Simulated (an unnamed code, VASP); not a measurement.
# BaLiF3 in two plane-wave programs

Aim: how closely do two programs agree when they are given the same cell, functional and k mesh? The cell is taken from a series of runs on this material, whose earlier steps may have relaxed, scaled, displaced or heated it; both programs get it as it stands.

Program: the unnamed code. Level of theory: plane waves, with VASP 6.6.1 beside it; r2SCAN with rVV10. Results are calculated unless marked as measured.

## (1) Set-up

It takes space group Pm-3m (No. 221, cubic). The conventional cell has a = 3.989 Å, b = 3.989 Å, c = 3.989 Å, α = 90.00°, β = 90.00°, γ = 90.00°. Nearest to Ba lie 12 F at 2.82 Å. Nearest to Li lie 6 F at 1.99 Å. Nearest to F lie 2 Li at 1.99 Å and 4 Ba at 2.82 Å. Farther neighbours and most contacts between anions are not listed.

## (2) the unnamed code: relaxation of cell and atoms, r2SCAN with rVV10

The unnamed code runs on its default PAW (the set named soft_2) files.

The relaxed volume is the usual yardstick between codes: in a stiff, nearly cubic crystal its relative difference is about their pressure difference at one cell divided by the bulk modulus.

Input file input.yaml:

```yaml
crystal:
  lattice:
    - [3.98858164, 0.0, 0.0]
    - [0.0, 3.98858164, 0.0]
    - [0.0, 0.0, 3.98858164]
  atoms:
    - { symbol: Ba, position: [0.0, 0.0, 0.0] }
    - { symbol: Li, position: [0.5, 0.5, 0.5] }
    - { symbol: F, position: [0.0, 0.5, 0.5] }
    - { symbol: F, position: [0.5, 0.5, 0.0] }
    - { symbol: F, position: [0.5, 0.0, 0.5] }
kpoints:
  mp_grid: { grid: [6, 6, 6] }
hamiltonian:
  xc: r2scan
  dispersion: rvv10
scf:
  occupations: { method: gaussian, width: 0.02 }
output:
  forces: true
  stress: true
  eigenvalues: true
  write_density: true
  write_potential: true
  elf: true
  volumetric_format: npy
relax:
  adjacent_minimum: "off"
  f_tol: 0.005
  max_steps: 60
  cell: { stress_tol: 0.03 }
```

Run with:

```bash
> dft run input.yaml --threads 4 --pin off --max-ram 16384MiB --backend cpu --events-out ev --progress --plain --runs-dir out
```

Numbers of over 12 decimals in the logs are rounded to 6 here.

The log of the run:

```text
Engine: dft, aarch64-unknown-linux-gnu
Pseudopotentials: kind: paw
Pseudopotential: Ba, paw, valence charge 10, recommended cutoff 500 eV (meta_gga), Ba.paw
Pseudopotential: Li, paw, valence charge 3, recommended cutoff 500 eV (meta_gga), Li.paw
Pseudopotential: F, paw, valence charge 7, recommended cutoff 500 eV (meta_gga), F.paw
Functional definition: r2SCAN+rVV10
  parameter k0 = 0.174
  parameter k1 = 0.065
  parameter a1 = 4.9479
  exchange = r2scan_x(k0 = k0, k1 = k1, a1 = a1)
  correlation = r2scan_c + rvv10(11.95, 0.0093)
Crystal: 5 atoms, lattice volume = 63.453 Å³
Basis set: ecut = 500 eV, 1575 PW (Γ), exchange–correlation on 144×144×144 points (64 copies of the dense FFT grid, shifted against one another)
Bands: 22, of which v1, the nominal top of the filled ones, is band 17 counted from 1 (16 counted from 0)
Symmetry: 48 space group operations
Space group: Pm-3m (ITA 221), of the structure as read, at distance tolerance 4.0e-5 Å
k-points: 20 of 216
Non-local potential: Ba, projectors of the file, l = 0: 3, l = 1: 2, l = 2: 2, l = 3: 2
Non-local potential: Li, projectors of the file, l = 0: 3, l = 1: 2, l = 2: 1
Non-local potential: F, projectors of the file, l = 0: 2, l = 1: 2, l = 2: 1
PAW form: soft (Blöchl's): semilocal exchange-correlation on the pseudo side does not see the compensation charge
rVV10 density: all electrons in the spheres
PAW frozen core: Ba, regenerated for the run's functional (the file was generated under x = pbe(κ = 0.804, μ = 0.219515), c = pbe(β = 0.066725))
PAW frozen core: F, regenerated for the run's functional (the file was generated under x = pbe(κ = 0.804, μ = 0.219515), c = pbe(β = 0.066725))
PAW one-centre angular grid: Ba, 302 points (default); XC on 160 Gauss nodes
PAW one-centre angular grid: Li, 302 points (default); XC on 327 of its mesh's 2665 points in the sphere
PAW one-centre angular grid: F, 302 points (default); XC on 160 Gauss nodes
Initial density: superposition of atomic densities (neutral atoms: chi_scale 0, normalization atom), corrected by the library's trained network
Initial wavefunctions: pseudopotential atomic-orbital guess
Functional: x = r2scan, c = r2scan + rvv10(b = 11.95, C = 0.0093); τ floored in thin density (d = 2e-4 eV/Å³)
SCF iter   1: F=—  HF=-8605.818523 eV  |F-HF|=—  |Δ(HF+E_count)|=         —  Δρ=8.04e-3  dr2=4.95e-2  dr2_τ=9.15e-2  ethr=1.77e-3  ⟨swp⟩=10.2  Hψ=2928  notcnv=0
preconditioner: auto → Resta (q_TF=auto, 2.459 Å⁻¹)  ε∞=3.1  [insulator: Δε(μ)=7.618 eV  Ē_g=18.126 eV  σ=0.020 eV  W_gap=1.00  n_scr=18 (ndim 8)  ℏωp=26.4 eV  f_vac=0.000  D(μ)=0.00/eV (n_scr^D=0)  ε∞_Penn≈3.1]
SCF iter   2: F=—  HF=-8605.931454 eV  |F-HF|=—  |Δ(HF+E_count)|=   1.13e-1  Δρ=3.99e-3  dr2=6.66e-3  dr2_τ=1.06e-3  ethr=1.45e-4  ⟨swp⟩=3.0  Hψ=1027  notcnv=0  defer=20
SCF iter   3: F=—  HF=-8605.929148 eV  |F-HF|=—  |Δ(HF+E_count)|=   2.31e-3  Δρ=1.21e-3  dr2=1.17e-3  dr2_τ=1.24e-4  ethr=1.96e-5  ⟨swp⟩=3.0  Hψ=868  notcnv=0  defer=20
SCF iter   4: F=—  HF=-8605.928704 eV  |F-HF|=—  |Δ(HF+E_count)|=   4.44e-4  Δρ=3.32e-4  dr2=3.91e-5  dr2_τ=6.74e-6  ethr=3.43e-6  ⟨swp⟩=2.6  Hψ=844  notcnv=0  defer=20
SCF iter   5: F=—  HF=-8605.928713 eV  |F-HF|=—  |Δ(HF+E_count)|=   8.61e-6  Δρ=3.89e-5  dr2=8.09e-7  dr2_τ=1.20e-7  ethr=1.15e-7  ⟨swp⟩=2.0  Hψ=720  notcnv=0  defer=20
SCF iter   6: F=-8605.928713 eV  HF=-8605.928713 eV  |F-HF|=1.83e-8  |Δ(HF+E_count)|=   6.48e-7  Δρ=4.97e-6  dr2=1.70e-8  dr2_τ=3.93e-9  ethr=2.94e-10  ⟨swp⟩=13.4  Hψ=3565  notcnv=0
SCF 1 converged in 6 iterations: F = -8605.928713 eV  dr2 = 1.70e-8
  greatest PAW one-centre occupation: 0.999 electrons in one spin orbital (limit 2), on the Li atom at site 1 (counted from 0), in its partial waves of l = 0
relax step   1: F+E_penalty+E_count = -8605.92871333 eV  Δ(F+E_penalty+E_count) = +0.000e0 eV  max|allowed force component| = 2.290e-29 eV/Å  Δτ_max = 0.0000 Å  P = -1.735 GPa  Ω = 63.453 Å³  (6 SCF iters, dr2 threshold 1.00e-7 eV, accepted)
[...]
relax step   2: F+E_penalty+E_count = -8605.93699763 eV  Δ(F+E_penalty+E_count) = -8.284e-3 eV  max|allowed force component| = 1.089e-29 eV/Å  Δτ_max = 0.0000 Å  P = -0.061 GPa  Ω = 62.129 Å³  energy of the carried Pulay correction = +7.192e-4 eV  (5 SCF iters, dr2 threshold 5.00e-7 eV, accepted)
[...]
relax step   3: F+E_penalty+E_count = -8605.93703256 eV  Δ(F+E_penalty+E_count) = -3.493e-5 eV  max|allowed force component| = 6.429e-30 eV/Å  Δτ_max = 0.0000 Å  P = +0.002 GPa  Ω = 62.082 Å³  energy of the carried Pulay correction = +7.453e-4 eV  (4 SCF iters, dr2 threshold 9.32e-9 eV, accepted)
[...]
relax step   4: F+E_penalty+E_count = -8605.93618906 eV  Δ(F+E_penalty+E_count) = +8.435e-4 eV  max|allowed force component| = 6.324e-30 eV/Å  Δτ_max = 0.0000 Å  P = +0.019 GPa  Ω = 62.082 Å³  stress off target by 1.87e-2 GPa  SCF on the basis re-selected at this cell (its energy is not comparable with the rows above)  (5 SCF iters)
basis re-selected at this cell: Δ(F+E_penalty+E_count) = +8.435e-4 eV, ΔP = +0.017 GPa vs the last step (what re-selecting the basis moved, of the pressure what is left beyond the Pulay correction that the steps carried, after the strain that the cell walked since its last selection, with what the two solves' SCF thresholds leave and, on support functions, any second-order correction that the steps lacked; it is no m [...]
SCF converged after 5 iterations
Free energy (F): -8605.936189 eV
Harris-Foulkes:  -8605.936189 eV  (|F-HF|=3.64e-12)
Internal energy: -8605.936189 eV  (E = F + TS)
E sigma→0 (E₀):  -8605.936189 eV
Fermi energy:    8.298902 eV
--- Per-component energies (eV) ---
  E_band       = -168.927357
  E_kinetic    = 820.403219
  E_local      = -1894.929719  (includes V_loc(G=0)·N_el)
  E_nonlocal   = 240.591065
  E_hartree    = 703.457458
  E_xc         = -406.636284
  E_vxc        = -516.530496  (∫ρ·V_xc dr)
  E_paw        = -5882.339324  (= ΣΔE_a)
  E_vpaw       = -259.250465  (= ΣTr[D̂ρ^β])
  E_aug_tail   = 0.001902  (compensation charges beyond the density's cutoff)
  E_vtau       = 33.872074  (kinetic-family band-sum trace: ∫τ·v_τ [+ j·A + Jᵃ·Aᵃ] dr)
  E_ewald      = -2186.460747
  E_core_change = -0.023759  (= ΣΔE_core)
  E_smearing   = -0.000000  (= −TS)
  E_closure    = 0.000000  (closes the sum)
  Σ components = -8605.936189   (vs F -8605.936189, Δ=0.00e0)
--- Forces (eV/Å), atoms counted from 1 ---
  atom   1  Ba     0.00000000     0.00000000     0.00000000
  atom   2  Li     0.00000000     0.00000000     0.00000000
  atom   3  F      0.00000000    -0.00000000    -0.00000000
  atom   4  F      0.00000000     0.00000000     0.00000000
  atom   5  F      0.00000000    -0.00000000     0.00000000
  max |Σ_I F_I| component: 2.10e-29 eV/Å
--- Stress (GPa, compression-positive) ---
        0.018669      -0.000000      -0.000000
       -0.000000       0.018669      -0.000000
       -0.000000      -0.000000       0.018669
  P = ⅓ Tr σ = 0.0187 GPa (0.187 kbar)
--- Band table (eV; the first three rows and the last of 20) ---
  k-point 0: bands = [... 13 lower, 3.7161, 4.6116, 4.6116, 4.6116, 11.9862, 11.9862, 14.0104, 15.4497, ... 1 higher]
  k-point 1: bands = [... 13 lower, 3.6670, 4.3678, 4.5236, 4.5236, 12.3265, 12.4963, 14.5948, 15.5428, ... 1 higher]
  k-point 2: bands = [... 13 lower, 3.6944, 3.8595, 4.3017, 4.3017, 13.0529, 13.5648, 15.7555, 16.1668, ... 1 higher]
  k-point 19: bands = [... 13 lower, 4.3760, 4.4356, 4.4356, 4.4356, 13.5971, 13.5971, 13.5971, 17.5297, ... 1 higher]
--- Relaxed structure (3 steps of the walk, 3 accepted, 1 SCFs on fresh bases) ---
  F+E_penalty+E_count = -8605.93618906 eV   max|allowed force component| = 6.324e-30 eV/Å   (the final SCF, on the basis selected at the relaxed cell)
  cell:  # Å, volume = 62.0820 Å³
    - [3.959635, 0, 0]
    - [0, 3.959635, 0.0]
    - [0, 0.0, 3.959635]
  atoms:
    - { symbol: Ba, position: [0, 0, 0] }
    - { symbol: Li, position: [0.5, 0.5, 0.5] }
    - { symbol: F, position: [0, 0.5, 0.5] }
    - { symbol: F, position: [0.5, 0.5, 0] }
    - { symbol: F, position: [0.5, 0, 0.5] }
```

Run time: 9.5 s. Hardware: 4 threads of Arm Neoverse V1, shared host; peak memory 0.6 GiB.

[end of part 1 of 2]

[Lines on the potential files, build, host, timing and source positions are cut from VASP's logs without a mark.]

[Logs are printed without paths, hosts, clocks, repeated set-up lines and the standing remarks that a program may print on its own settings, such as how far it seeks lower states.]

[Hosts, paths, dates, database ids (printed as entryN), source tags and the programs' standing remarks are cut or masked in the printed files.]

[VASP runs that did not converge can be left out without a line of their own.]
